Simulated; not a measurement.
# InS: maximally localised Wannier functions, part 4 of 4

Aim: build maximally localised Wannier functions for InS from several sets of trial orbitals, and check spreads and centres, and how well the models interpolate the bands. Plan: PBE, anion s p, 4×2×4; PBE, anion s p, 6×2×6; PBE, anion p, 4×2×4; PBE, all s p, disentangled, 4×2×4; r2SCAN, anion s p, 4×2×4; r2SCAN, anion p, 4×2×4 (level, trial orbitals, Wannier mesh).

Plane waves, PAW; no spin-orbit coupling unless a run is so named. The steps go on from the part before.

**6. r2SCAN, anion s p, 4×2×4**

Contents of input.yaml:

```yaml
crystal:
  lattice:
    - [4.69768125, 0.0, 0.0]
    - [0.0, 10.6714533214, 0.0]
    - [0.0, 0.0, 3.9643787862]
  atoms:
    - { symbol: In, position: [0.1236337435, 0.1193726579, 0.0] }
    - { symbol: In, position: [0.8763662565, 0.8806273421, 0.0] }
    - { symbol: In, position: [0.6236337435, 0.3806273421, 0.5] }
    - { symbol: In, position: [0.3763662565, 0.6193726579, 0.5] }
    - { symbol: S, position: [0.9580416122, 0.3444854217, 0.0] }
    - { symbol: S, position: [0.0419583878, 0.6555145783, 0.0] }
    - { symbol: S, position: [0.4580416122, 0.1555145783, 0.5] }
    - { symbol: S, position: [0.5419583878, 0.8444854217, 0.5] }
kpoints:
  mp_grid: { grid: [4, 2, 6] }
  band_path:
    path:
      - [[0.0, 0.0, 0.0], [0.5, 2.700926646797e-33, 1.820868273779e-33], [0.5, 0.5, 1.795433426558e-33], [-5.115222123115e-51, 0.5, -2.543484722098e-35], [0.0, 0.0, 0.0], [-2.611257166807e-49, 3.579722762597e-51, 0.5], [0.5, 2.700926646797e-33, 0.5], [0.5, 0.5, 0.5], [-2.611257166807e-49, 0.5, 0.5], [-2.611257166807e-49, 3.579722762597e-51, 0.5]]
      - [[0.5, 2.700926646797e-33, 1.820868273779e-33], [0.5, 2.700926646797e-33, 0.5]]
      - [[-5.115222123115e-51, 0.5, -2.543484722098e-35], [-2.611257166807e-49, 0.5, 0.5]]
      - [[0.5, 0.5, 1.795433426558e-33], [0.5, 0.5, 0.5]]
    npoints: 10
hamiltonian:
  xc: r2scan
scf:
  occupations: { method: fixed }
  n_extra_bands: 6
output:
  forces: false
  stress: false
  eigenvalues: true
  wannier:
    kmesh: [4, 2, 4]
    projections: [{ species: S, l: s, shell: 3 }, { species: S, l: p, shell: 3 }]
    minimise: true
    write_hr: true
    conv_tol: 1.0e-08
    max_iter: 3000
```

Run with:

```bash
$ dft run input.yaml --threads 4 --pin off --max-ram 5529MiB --backend cpu --events-out ev --progress --plain --runs-dir out
```

The program printed:

```text
Warning: RAYON_NUM_THREADS=4 ignored (pool sized by the plan → 4); use --threads N
scf.n_extra_bands = 6 over 38 filled bands (N_el = 76.0): the run solves 44 bands
Engine: dft, aarch64-unknown-linux-gnu
Pseudopotentials: kind: paw
Pseudopotential: In, paw, valence charge 13, recommended cutoff 500 eV (meta_gga), In.paw
Pseudopotential: S, paw, valence charge 6, recommended cutoff 500 eV (meta_gga), S.paw
Functional definition: r2SCAN
  parameter k0 = 0.174
  parameter k1 = 0.065
  parameter a1 = 4.9479
  exchange = r2scan_x(k0 = k0, k1 = k1, a1 = a1)
  correlation = r2scan_c
Crystal: 8 atoms, lattice volume = 198.739 Å³
Basis set: ecut = 500 eV, 5057 PW (Γ), exchange–correlation on 144×320×120 points (64 copies of the dense FFT grid, shifted against one another)
Bands: 44, of which v1, the nominal top of the filled ones, is band 38 counted from 1 (37 counted from 0)
Symmetry: 8 space group operations
Space group: Pnnm (ITA 58), of the structure as read, at distance tolerance 5.8e-5 Å
k-points: 24 of 48
Non-local potential: In, projectors of the file, l = 0: 2, l = 1: 2, l = 2: 2, l = 3: 2
Non-local potential: S, projectors of the file, l = 0: 2, l = 1: 2, l = 2: 2
PAW form: soft (Blöchl's): semilocal exchange-correlation on the pseudo side does not see the compensation charge
PAW frozen core: In, regenerated for the run's functional (the file was generated under x = pbe(κ = 0.804, μ = 0.2195149727645171), c = pbe(β = 0.06672455060314922))
PAW frozen core: S, regenerated for the run's functional (the file was generated under x = pbe(κ = 0.804, μ = 0.2195149727645171), c = pbe(β = 0.06672455060314922))
PAW one-centre angular grid: In, 590 points (default); XC on 289 of its mesh's 2783 points in the sphere
PAW one-centre angular grid: S, 302 points (default); XC on 160 Gauss nodes
Initial density: superposition of atomic densities (neutral atoms: chi_scale 0, normalization atom), corrected by the library's trained network
Initial wavefunctions: pseudopotential atomic-orbital guess
Functional: x = r2scan, c = r2scan; τ floored in thin density (d = 2e-4 eV/Å³)
SCF iter   1: F=—  HF=-26076.111077 eV  |F-HF|=—  |Δ(HF+E_count)|=         —  Δρ=6.97e-3  dr2=6.52e-2  dr2_τ=3.66e-2  ethr=1.77e-3  ⟨swp⟩=5.0  Hψ=3499  notcnv=0  defer=92
preconditioner: auto → Resta (q_TF=auto, 2.324 Å⁻¹)  ε∞=3.8  [insulator: Δε(μ)=2.088 eV  Ē_g=13.698 eV  n_scr=42 (ndim 8)  ℏωp=23.0 eV  f_vac=0.000  ε∞_Penn≈3.8]
SCF iter   2: F=—  HF=-26076.150340 eV  |F-HF|=—  |Δ(HF+E_count)|=   3.93e-2  Δρ=3.25e-3  dr2=1.34e-2  dr2_τ=5.56e-4  ethr=8.58e-5  ⟨swp⟩=2.7  Hψ=2174  notcnv=0  defer=96
SCF iter   3: F=—  HF=-26076.151425 eV  |F-HF|=—  |Δ(HF+E_count)|=   1.09e-3  Δρ=9.08e-4  dr2=1.18e-3  dr2_τ=5.41e-5  ethr=1.76e-5  ⟨swp⟩=3.0  Hψ=1970  notcnv=0  defer=96
SCF iter   4: F=—  HF=-26076.151713 eV  |F-HF|=—  |Δ(HF+E_count)|=   2.88e-4  Δρ=1.26e-4  dr2=3.86e-5  dr2_τ=2.98e-6  ethr=1.56e-6  ⟨swp⟩=3.0  Hψ=1839  notcnv=0  defer=96
SCF iter   5: F=—  HF=-26076.151732 eV  |F-HF|=—  |Δ(HF+E_count)|=   1.90e-5  Δρ=3.28e-5  dr2=1.91e-6  dr2_τ=1.29e-7  ethr=5.07e-8  ⟨swp⟩=3.0  Hψ=1922  notcnv=0  defer=67
SCF iter   6: F=-26076.151734 eV  HF=-26076.151734 eV  |F-HF|=3.45e-8  |Δ(HF+E_count)|=   1.69e-6  Δρ=6.45e-6  dr2=7.92e-8  dr2_τ=3.68e-9  ethr=1.32e-10  ⟨swp⟩=9.3  Hψ=4380  notcnv=0
SCF 1 converged in 6 iterations: F = -26076.151734 eV  dr2 = 7.92e-8
NSCF: frozen V_eff on 124 k-points
NSCF: frozen V_eff on 20 k-points
the Wannier pass solved 20 of the 32 points of its mesh, and has the states at the others by symmetry: states obtained by the crystal's operations at points that were solved too leave a residual of 1.78e-13 eV (read by the count's bands and the next), within 1.67e-5 eV
SCF converged after 6 iterations
Free energy (F): -26076.151734 eV
Harris-Foulkes:  -26076.151734 eV  (|F-HF|=3.45e-8)
Internal energy: -26076.151734 eV  (E = F + TS)
E sigma→0 (E₀):  -26076.151734 eV
Fermi energy:    6.328457 eV
--- Per-component energies (eV) ---
  E_band       = -260.814172
  E_kinetic    = 1396.054148
  E_local      = -5633.089192  (includes V_loc(G=0)·N_el)
  E_nonlocal   = 1586.602765
  E_hartree    = 2209.899671
  E_xc         = -1168.358109
  E_vxc        = -800.686059  (∫ρ·V_xc dr)
  E_paw        = -19178.905174  (= ΣΔE_a)
  E_vpaw       = -1276.112325  (= ΣTr[D̂ρ^β])
  E_aug_tail   = 0.000035  (compensation charges beyond the density's cutoff)
  E_vtau       = 46.624293  (kinetic-family band-sum trace: ∫τ·v_τ [+ j·A + Jᵃ·Aᵃ] dr)
  E_ewald      = -5291.778995
  E_core_change = 3.423116  (= ΣΔE_core)
  E_smearing   = -0.000000  (= −TS)
  E_closure    = 0.000000  (closes the sum)
  Σ components = -26076.151734   (vs F -26076.151734, Δ=0.00e0)
--- Band table (eV; the first three rows and the last of 24) ---
  k-point 0: bands = ["-8.3925", "-8.3830", "-8.1808", "-8.0735", "-8.0180", "-8.0010", "-7.9915", "-7.9520", "-7.9383", "-7.9323", "-7.9214", "-7.9151", "-7.8658", "-7.8653", "-7.8646", "-7.7755", "-7.7367", "-7.6924", "-7.6359", "-7.6012", "-7.0457", "-6.7154", "-5.4007", "-4.9384", "0.6170", "1.8223", "2.3507", "3.0186", "3.6750", "3.8490", "3.9038", "4.2839", "4.6017", "4.6580", "5.0840", "5.5036", "5.6035", "6.1039", "8.4548", "9.5981", "10.2105", "10.6821", "10.9201", "11.3078"]
  k-point 1: bands = ["-8.3852", "-8.3735", "-8.1719", "-8.0986", "-8.0983", "-8.0618", "-7.9994", "-7.9787", "-7.9550", "-7.9231", "-7.8983", "-7.8815", "-7.8803", "-7.8784", "-7.8427", "-7.7688", "-7.7424", "-7.7255", "-7.6231", "-7.5817", "-6.7917", "-6.4811", "-5.3433", "-4.9162", "0.4559", "1.6793", "2.3450", "2.6467", "3.5611", "3.6521", "3.8765", "3.9109", "4.3687", "4.8849", "5.0218", "5.4260", "5.6726", "5.9461", "8.9713", "9.6701", "10.5682", "10.8407", "11.0901", "11.2991"]
  k-point 2: bands = ["-8.3719", "-8.3479", "-8.2499", "-8.1971", "-8.1549", "-8.1294", "-8.0012", "-7.9840", "-7.9417", "-7.9060", "-7.8941", "-7.8938", "-7.8639", "-7.8467", "-7.8129", "-7.7733", "-7.7553", "-7.7529", "-7.5934", "-7.5658", "-6.2183", "-5.9324", "-5.3176", "-4.9764", "0.1306", "1.2079", "1.3731", "2.4317", "3.1224", "3.6260", "3.8470", "4.3202", "4.3564", "4.9559", "5.2170", "5.4178", "5.5220", "5.7022", "9.1482", "9.7031", "9.8011", "10.3848", "10.5247", "11.3201"]
  k-point 23: bands = ["-8.3819", "-8.3819", "-8.3594", "-8.3594", "-8.1396", "-8.1396", "-8.0118", "-8.0118", "-7.9097", "-7.9097", "-7.8805", "-7.8805", "-7.8346", "-7.8346", "-7.7810", "-7.7810", "-7.7495", "-7.7495", "-7.5712", "-7.5712", "-5.3889", "-5.3889", "-5.1827", "-5.1827", "0.9425", "0.9425", "1.1027", "1.1027", "3.1706", "3.1706", "3.2900", "3.2900", "4.0994", "4.0994", "4.2200", "4.2200", "5.7970", "5.7970", "8.7172", "8.7172", "10.8007", "10.8007", "10.8373", "10.8373"]
Wannier search: line search 1 of at most 3000: gauge-dependent spread (as the search counts it) 8.4455662 Å², largest recent change 1.0e0 Å² and fall left 5.9e-2 Å² against conv_tol 1.0e-8 Å², 0 stops escaped
```

It took 21 s on 4 threads of Arm Neoverse V2, shared host; peak memory 1.2 GiB.

wannier.win names the bands that the functions span: 21-24, combinations of 25-38 (counted from 1; 38 are filled). Combinations are drawn from entangled bands, so such a model needn't follow any one band.

The head of wannier.spreads.toml:

```toml
omega_i_ang2 = 28.537230933397666
omega_d_ang2 = 0.02138119846240222
omega_od_ang2 = 2.747133671215643
omega_total_ang2 = 31.305745803075713
least_projectability = 0.6998906816217241
b_vectors_match_mmn = true
n_iter = 28
converged = true
rejected_fitted_steps = 0
```

The functions (centres in Å, on-site energies from the top of the filled bands):

```
 n       x      y       z  spread (Å²)  on-site (eV)  nearest atoms  distance (Å)
 1   4.859  3.872   0.000        1.997        -4.328             S5          0.41
 2  -0.161  6.799   0.000        1.997        -4.328             S6          0.41
 3   2.510  1.463   1.982        1.997        -4.328             S7          0.41
 4   2.188  9.208   1.982        1.997        -4.328             S8          0.41
 5   4.031  3.796  -0.590        1.915        -5.504             S5          0.76
 6   4.031  3.796   0.590        1.915        -5.504             S5          0.76
 7   4.626  2.881   0.000        2.000        -5.581             S5          0.81
 8   0.666  6.875   0.590        1.915        -5.504             S6          0.76
 9   0.666  6.875  -0.590        1.915        -5.504             S6          0.76
10   0.072  7.791   0.000        2.000        -5.581             S6          0.81
11   1.682  1.539   1.392        1.915        -5.504             S7          0.76
12   1.682  1.539   2.572        1.915        -5.504             S7          0.76
13   2.277  2.455   1.982        2.000        -5.581             S7          0.81
14   3.015  9.132   2.572        1.915        -5.504             S8          0.76
15   3.015  9.132   1.392        1.915        -5.504             S8          0.76
16   2.420  8.216   1.982        2.000        -5.581             S8          0.81
```

Along the path each interpolated band stays within 0.01, 0.02, 0.02, 0.01, 0.84, 0.84, 0.91, 0.91, 0.26, 0.26, 0.74, 0.74 and so on, 0.72 at most for the rest, eV of the nearest computed level, from the lowest band up.

**7. r2SCAN, anion p, 4×2×4**

input.yaml: that of step 6 with these lines changed.

```diff
@@ -34,3 +34,3 @@
     kmesh: [4, 2, 4]
-    projections: [{ species: S, l: s, shell: 3 }, { species: S, l: p, shell: 3 }]
+    projections: [{ species: S, l: p, shell: 3 }]
     minimise: true
@@ -39 +39,5 @@
     max_iter: 3000
+  write_density: true
+  write_potential: true
+  elf: true
+  volumetric_format: npy
```

Run with:

```bash
$ dft run input.yaml --threads 4 --pin off --max-ram 5529MiB --backend cpu --events-out ev --progress --plain --runs-dir out
```

The program printed, cut to the lines that bear on the results:

```text
Warning: RAYON_NUM_THREADS=4 ignored (pool sized by the plan → 4); use --threads N
scf.n_extra_bands = 6 over 38 filled bands (N_el = 76.0): the run solves 44 bands
[...]
Pseudopotentials: kind: paw
Pseudopotential: In, paw, valence charge 13, recommended cutoff 500 eV (meta_gga), In.paw
Pseudopotential: S, paw, valence charge 6, recommended cutoff 500 eV (meta_gga), S.paw
Functional definition: r2SCAN
[...]
Crystal: 8 atoms, lattice volume = 198.739 Å³
[...]
SCF converged after 6 iterations
Free energy (F): -26076.151734 eV
[...]
E sigma→0 (E₀):  -26076.151734 eV
Fermi energy:    6.328457 eV
[...]
--- Band table (eV; the first three rows and the last of 24) ---
[...]
Wannier search: line search 1 of at most 3000: gauge-dependent spread (as the search counts it) 0.8003634 Å², largest recent change 1.7e-1 Å² and fall left 2.0e-4 Å² against conv_tol 1.0e-8 Å², 0 stops escaped
```

Run time: 21 s. Hardware: 4 threads of Arm Neoverse V2, shared host; peak memory 1.3 GiB.

wannier.win names the bands that the functions span: combinations of 25-38 (counted from 1; 38 are filled). Combinations are drawn from entangled bands, so such a model needn't follow any one band.

The head of wannier.spreads.toml:

```toml
omega_i_ang2 = 29.344806005464505
omega_d_ang2 = 0.032762651136689504
omega_od_ang2 = 0.7135584017663206
omega_total_ang2 = 30.091127058367515
least_projectability = 0.6968143467096143
b_vectors_match_mmn = true
n_iter = 27
converged = true
rejected_fitted_steps = 0
```

The functions (centres in Å, on-site energies from the top of the filled bands):

```csv
n,x,y,z,spread (Å²),on-site (eV),nearest atoms,distance (Å)
1,4.327,3.701,-0.175,2.464,-2.911,S5,0.25
2,4.327,3.701,0.175,2.464,-2.911,S5,0.25
3,4.551,3.388,0.000,2.595,-2.835,S5,0.29
4,0.370,6.971,0.175,2.464,-2.911,S6,0.25
5,0.370,6.971,-0.175,2.464,-2.911,S6,0.25
6,0.147,7.284,0.000,2.595,-2.835,S6,0.29
7,1.978,1.635,2.158,2.464,-2.911,S7,0.25
8,1.978,1.635,1.807,2.464,-2.911,S7,0.25
9,2.202,1.948,1.982,2.595,-2.835,S7,0.29
10,2.719,9.036,1.807,2.464,-2.911,S8,0.25
11,2.719,9.036,2.158,2.464,-2.911,S8,0.25
12,2.496,8.723,1.982,2.595,-2.835,S8,0.29
```

Along the path each interpolated band stays within 0.88, 0.88, 0.91, 0.91, 0.26, 0.26, 0.74, 0.74, 0.37, 0.37, 0.74, 0.74 eV of the nearest computed level, from the lowest band up.

**8. Comparison**

```
                              run  functions  total spread (Å²)  invariant part (Å²)  mean spread (Å²)  largest miss of a band (eV)  time
            PBE, anion s p, 4×2×4         16             31.969               29.156             1.998                         0.98  12 s
            PBE, anion s p, 6×2×6         16             33.886               31.137             2.118                         0.98  15 s
              PBE, anion p, 4×2×4         12             31.187               30.336             2.599                         0.98  12 s
PBE, all s p, disentangled, 4×2×4         32             51.858               44.612             1.621                         0.96  39 s
         r2SCAN, anion s p, 4×2×4         16             31.306               28.537             1.957                         0.91  21 s
           r2SCAN, anion p, 4×2×4         12             30.091               29.345             2.508                         0.91  21 s
```

**9. Outcome**

This closing draws on all 4 parts.

```
                                       quantity                                 value
            total spread, PBE, anion s p, 4×2×4            31.97 Å² over 16 functions
            total spread, PBE, anion s p, 6×2×6            33.89 Å² over 16 functions
              total spread, PBE, anion p, 4×2×4            31.19 Å² over 12 functions
total spread, PBE, all s p, disentangled, 4×2×4            51.86 Å² over 32 functions
         total spread, r2SCAN, anion s p, 4×2×4            31.31 Å² over 16 functions
           total spread, r2SCAN, anion p, 4×2×4            30.09 Å² over 12 functions
                       centres of the first set  0.41 to 0.81 Å from the nearest atom
```

What this shows: With PBE, anion s p, 4×2×4 the 16 functions move off the atoms, with a mean spread of 2.00 Å²; 91 % of the total is gauge invariant. The total spread goes from 31.97 Å² on 4×2×4 to 33.89 Å² on 6×2×6: finite differences in k understate it on coarse meshes, while the largest miss of a band stays at 0.98 eV. On one set and mesh the functional gives 31.97 (PBE), 31.31 (r2SCAN) Å². The disentangled models miss some band by up to 1.0 eV, which may lie outside their frozen windows.
